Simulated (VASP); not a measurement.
Crystal: HfZrC2.

```
Hf Zr C
1.0
     3.30630    0.00000    0.00000
     0.00000    3.30630    0.00000
     0.00000    0.00000    4.66789
Hf Zr C
1 1 2
Direct
  0.00000 0.00000 0.00000
  0.50000 0.50000 0.50000
  0.50000 0.50000 0.00000
  0.00000 0.00000 0.50000
```

The cell comes from a database or a generator and needn't be the stable form of this composition.

* Program: VASP 6.6.1
* Task: single point
* Functional: PBE
* Potentials or basis: VASP PAW PBE potentials, release 64 (Hf_pv, Zr_sv, C)
* Cutoff: 520 eV
* k mesh: 8 × 8 × 6
* Occupations: fermi-dirac, width 0.05 eV
* Spin: no spin polarisation

On this cell: pressure 0.8 GPa; largest force under 0.003 eV/Å; band gap on the k mesh none (metal or under the smearing width).

The same run follows on a disturbed copy (atoms moved at random, drawn with an rms of 0.05 Å):

```xyz
4
Lattice="3.3063 0.0000 0.0000 0.0000 3.3063 0.0000 0.0000 0.0000 4.6679" Properties=species:S:1:pos:R:3 pbc="T T T"
Hf    0.0352   -0.0067    0.0101
Zr    1.6759    1.6826    2.2824
C     1.6460    1.6993    0.0084
C     0.0122   -0.0047    2.3239
```

Q: What does the disturbed cell give?

A: The energy (extrapolated to zero smearing) moves by +11.4 meV/atom; pressure 1.4 GPa; largest force 0.925 eV/Å; band gap on the k mesh none (metal or under the smearing width).

Forces in eV/Å, atoms in the order of the input:
```
Hf  -0.287  0.352 -0.570
Zr  -0.097 -0.250  0.886
C    0.283 -0.319 -0.274
C    0.102  0.217 -0.042
```

Stress tensor (GPa, compression positive):
```
 1.29 -0.30  0.10
-0.30  1.19 -0.14
 0.10 -0.14  1.64
```

Run times: of two timed runs behind this (PBE single point; inputs of 4 atoms), the shorter took 1.7 min of wall time and the longer 5.2 min, on one MPI rank of Intel Xeon Platinum 8375C (Ice Lake). Launch command: `mpirun -np 1 vasp_std > vasp.out`. The hosts were shared, so the times are rough.
